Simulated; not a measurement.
## BaSrO2 under strains and displacements

Method: DFT PBE, scalar-relativistic, plane waves, PAW.

Settings: cutoff 420 eV, Γ-centred mesh 8×8×6 on the computed 4-atom cell, Gaussian smearing of 0.02 eV; no spin polarisation.

Reference cell:

```
CELL_PARAMETERS angstrom
3.84186 0.00000 0.00000
0.00000 3.84186 0.00000
0.00000 0.00000 5.42780
ATOMIC_POSITIONS crystal
Ba 0.50000 0.50000 0.50000
Sr 0.00000 0.00000 0.00000
O 0.50000 0.50000 0.00000
O 0.00000 0.00000 0.50000
```

Each variant moves atoms of this cell by the vectors given, if any (Å), and then applies a symmetric strain (tensor components, Cartesian axes). The reference cell isn't relaxed at this level. Energies are per atom at zero smearing, counted from the lowest variant. Pressure is positive in compression.

1. no strain; moves: Ba1 (0.000, 0.225, 0.000)
2. strain (xx yy zz yz xz xy, %) -3.16 -4.10 -3.71 -0.01 0.13 0.19; moves: Ba1 (-0.020, -0.013, 0.008); Sr2 (0.032, 0.010, 0.024); O3 (0.005, 0.005, -0.002); O4 (-0.017, -0.001, -0.030)
3. strain (xx yy zz yz xz xy, %) 0.64 0.64 6.64 0.00 0.00 0.00
4. strain (xx yy zz yz xz xy, %) 1.78 1.78 -1.22 0.00 0.00 0.00
5. strain (xx yy zz yz xz xy, %) 0.42 0.42 6.42 0.00 0.00 0.00
6. strain (xx yy zz yz xz xy, %) 2.11 2.11 -3.89 0.00 0.00 0.00

```tsv
variant	ΔE (meV/atom)	P (GPa)	largest force (eV/Å)	gap on mesh (eV)	space group
1	?	?	?	?	?
2	38.7	9.03	0.17	1.95	P1
3	?	?	?	?	?
4	0.0	-2.53	0.00	2.41	P4/mmm
5	29.4	-4.96	0.00	2.35	P4/mmm
6	4.9	-0.71	0.00	2.16	P4/mmm
```

Give the withheld rows.

| variant | ΔE (meV/atom) | P (GPa) | largest force (eV/Å) | gap on mesh (eV) | space group |
| --- | --- | --- | --- | --- | --- |
| 1 | 9.5 | -0.65 | 0.65 | 2.41 | Pmm2 |
| 3 | 33.8 | -5.28 | 0.00 | 2.37 | P4/mmm |

Spin-orbit coupling is left out, which matters for the bands of heavy elements.

Run times: 6 timed runs behind this (PBE single point; inputs of 4 atoms) took 11 to 56 s of wall time each (median 14 s), on one thread (processor not recorded). Launch command: `dft run input.yaml --threads 1 --pin off --max-ram 1331MiB --backend cpu --events-out ev --progress --plain --runs-dir out`. The program was a development build.
